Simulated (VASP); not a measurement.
# FeCo: Hubbard U by linear response

FeCo, Pm-3m (no. 221), 16 atoms in the cell. PBE, linear-response Hubbard U; PAW potentials Fe, Co (PBE set).

Shifted element: Fe; Shifted shell (l): 2; Cell repeated: 2 × 2 × 2; Shifts (eV): -0.2, 0.2; Shifts on single spins too: yes.

## Input

INCAR.step1:
```
SYSTEM = FeCo
PREC = Accurate
ENCUT = 450
EDIFF = 1E-7
NELM = 200
ALGO = Normal
ISMEAR = 1
SIGMA = 0.1
LREAL = .False.
LASPH = .True.
LMAXMIX = 4
LORBIT = 11
LWAVE = .True.
LCHARG = .True.
GGA = PE
ISPIN = 2
MAGMOM = 3.5 3.5 3.5 3.5 3.5 3.5 3.5 3.5 2.5 2.5 2.5 2.5 2.5 2.5 2.5 2.5
AMIX = 0.2
BMIX = 1E-4
AMIX_MAG = 0.8
BMIX_MAG = 1E-4
```

INCAR.step2, as INCAR.step1 but for:
```
- LWAVE = .True.
- LCHARG = .True.
+ LWAVE = .False.
+ LCHARG = .False.
+ LDAU = .True.
+ LDAUTYPE = 3
+ LDAUL = 2 -1 -1
+ LDAUU = -0.2 0 0
+ LDAUJ = -0.2 0 0
+ LDAUPRINT = 1
+ ISTART = 1
+ ICHARG = 11
```

INCAR.step3, as INCAR.step2 but for:
```
- ICHARG = 11
+ ICHARG = 1
```

INCAR.step4, as INCAR.step3 but for:
```
- LDAUU = -0.2 0 0
- LDAUJ = -0.2 0 0
- ICHARG = 1
+ LDAUU = 0.2 0 0
+ LDAUJ = 0.2 0 0
+ ICHARG = 11
```

INCAR.step5, as INCAR.step4 but for:
```
- ICHARG = 11
+ ICHARG = 1
```

INCAR.step6, as INCAR.step5 but for:
```
- LDAUU = 0.2 0 0
- LDAUJ = 0.2 0 0
- ICHARG = 1
+ LDAUU = -0.2 0 0
+ LDAUJ = 0 0 0
+ ICHARG = 11
```

INCAR.step7, as INCAR.step6 but for:
```
- ICHARG = 11
+ ICHARG = 1
```

INCAR.step8, as INCAR.step7 but for:
```
- LDAUU = -0.2 0 0
- ICHARG = 1
+ LDAUU = 0.2 0 0
+ ICHARG = 11
```

INCAR.step9, as INCAR.step8 but for:
```
- ICHARG = 11
+ ICHARG = 1
```

INCAR.step10, as INCAR.step9 but for:
```
- LDAUU = 0.2 0 0
- LDAUJ = 0 0 0
- ICHARG = 1
+ LDAUU = 0 0 0
+ LDAUJ = -0.2 0 0
+ ICHARG = 11
```

INCAR.step11, as INCAR.step10 but for:
```
- ICHARG = 11
+ ICHARG = 1
```

INCAR.step12, as INCAR.step11 but for:
```
- LDAUJ = -0.2 0 0
- ICHARG = 1
+ LDAUJ = 0.2 0 0
+ ICHARG = 11
```

INCAR.step13, as INCAR.step12 but for:
```
- ICHARG = 11
+ ICHARG = 1
```

KPOINTS:
```
k-points
0
Gamma
  5 5 5
```

POSCAR:
```
FeCo
1.0
    5.7140000000      0.0000000000      0.0000000000
    0.0000000000      5.7140000000      0.0000000000
    0.0000000000      0.0000000000      5.7140000000
Fe Fe Co
1 7 8
Direct
    0.2500000000      0.2500000000      0.2500000000
    0.2500000000      0.2500000000      0.7500000000
    0.2500000000      0.7500000000      0.2500000000
    0.2500000000      0.7500000000      0.7500000000
    0.7500000000      0.2500000000      0.2500000000
    0.7500000000      0.2500000000      0.7500000000
    0.7500000000      0.7500000000      0.2500000000
    0.7500000000      0.7500000000      0.7500000000
    0.0000000000      0.0000000000      0.0000000000
    0.0000000000      0.0000000000      0.5000000000
    0.0000000000      0.5000000000      0.0000000000
    0.0000000000      0.5000000000      0.5000000000
    0.5000000000      0.0000000000      0.0000000000
    0.5000000000      0.0000000000      0.5000000000
    0.5000000000      0.5000000000      0.0000000000
    0.5000000000      0.5000000000      0.5000000000
```

Commands (each step's output is kept before the next begins):
```
cat potpaw_PBE.64/Fe/POTCAR potpaw_PBE.64/Fe/POTCAR potpaw_PBE.64/Co/POTCAR > POTCAR
cp INCAR.step1 INCAR
mpirun -np 4 vasp_std > vasp.out
cp CHGCAR CHGCAR.0
cp WAVECAR WAVECAR.0
cp INCAR.step2 INCAR
mpirun -np 4 vasp_std > vasp.out
cp CHGCAR.0 CHGCAR
cp WAVECAR.0 WAVECAR
cp INCAR.step3 INCAR
mpirun -np 4 vasp_std > vasp.out
cp CHGCAR.0 CHGCAR
cp WAVECAR.0 WAVECAR
cp INCAR.step4 INCAR
mpirun -np 4 vasp_std > vasp.out
cp CHGCAR.0 CHGCAR
cp WAVECAR.0 WAVECAR
cp INCAR.step5 INCAR
mpirun -np 4 vasp_std > vasp.out
cp CHGCAR.0 CHGCAR
cp WAVECAR.0 WAVECAR
cp INCAR.step6 INCAR
mpirun -np 4 vasp_std > vasp.out
cp CHGCAR.0 CHGCAR
cp WAVECAR.0 WAVECAR
cp INCAR.step7 INCAR
mpirun -np 4 vasp_std > vasp.out
cp CHGCAR.0 CHGCAR
cp WAVECAR.0 WAVECAR
cp INCAR.step8 INCAR
mpirun -np 4 vasp_std > vasp.out
cp CHGCAR.0 CHGCAR
cp WAVECAR.0 WAVECAR
cp INCAR.step9 INCAR
mpirun -np 4 vasp_std > vasp.out
cp CHGCAR.0 CHGCAR
cp WAVECAR.0 WAVECAR
cp INCAR.step10 INCAR
mpirun -np 4 vasp_std > vasp.out
cp CHGCAR.0 CHGCAR
cp WAVECAR.0 WAVECAR
cp INCAR.step11 INCAR
mpirun -np 4 vasp_std > vasp.out
cp CHGCAR.0 CHGCAR
cp WAVECAR.0 WAVECAR
cp INCAR.step12 INCAR
mpirun -np 4 vasp_std > vasp.out
cp CHGCAR.0 CHGCAR
cp WAVECAR.0 WAVECAR
cp INCAR.step13 INCAR
mpirun -np 4 vasp_std > vasp.out
```

## Result

- U (eV): 4.2
- U from spin-resolved response (eV): 4.3
- J from spin-resolved response (eV): 0.5
- Bare response (electrons/eV): 0.897
- Relaxed response (electrons/eV): 0.188

Electrons in the shifted shell, density kept fixed:

| Shift (eV) | Electrons |
|---|---|
| -0.20 | 5.962 |
| 0.00 | 6.136 |
| 0.20 | 6.321 |

Electrons in the shifted shell, density relaxed:

| Shift (eV) | Electrons |
|---|---|
| -0.20 | 6.099 |
| 0.00 | 6.136 |
| 0.20 | 6.174 |

Limits: The slopes are limited by the printed digits (0.001 electrons) and by how far each density was converged; images of the shifted atom lie 5.7 Å apart, and larger cells weren't run.

VASP 6.6.1 took 452 s on 4 cores (Intel Xeon 6975P-C (Granite Rapids)), a shared host.
